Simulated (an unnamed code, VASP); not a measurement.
One calculation of MgTe, two programs

```xyz
2
Lattice="0.0000 2.9724 2.9724 2.9724 0.0000 2.9724 2.9724 2.9724 0.0000" Properties=species:S:1:pos:R:3 pbc="T T T"
Mg    0.0000    0.0000    0.0000
Te    2.9724    2.9724    2.9724
```

The cell comes from a database or a generator and needn't be the stable form of this composition.

Alike in both runs: task single point; functional PBEsol; k mesh 10 × 10 × 10; occupations gaussian, width 0.05 eV; no spin polarisation.

|  | VASP | unnamed code |
| --- | --- | --- |
| version | VASP 6.6.1 | unnamed code |
| potentials or method | VASP PAW PBE potentials, release 64 (Mg, Te) | scalar-relativistic, plane waves, PAW |
| plane-wave cutoff (eV) | 520 | 420 |
| valence electrons in the cell | 8 | 26 |

The unnamed code gave:

```
gap on the k mesh at the Fermi level (eV) : 0.44
least direct gap on the mesh (eV)         : 2.12
pressure (GPa)                            : -1.0
```

Problem. What did VASP give for the same quantities?

Solution. gap on the k mesh at the Fermi level (eV): 0.43; least direct gap on the mesh (eV): 2.12; pressure (GPa): -0.9.

The two sets of potentials don't hold the same shells in valence.

Caveats: the PAW data sets were made with another functional, which shifts forces and pressure a little (VASP); spin-orbit coupling is left out, which moves the levels of the heavy elements. A k mesh can miss the band edges. A hybrid or GW would open this gap; PBEsol tends to underestimate it.
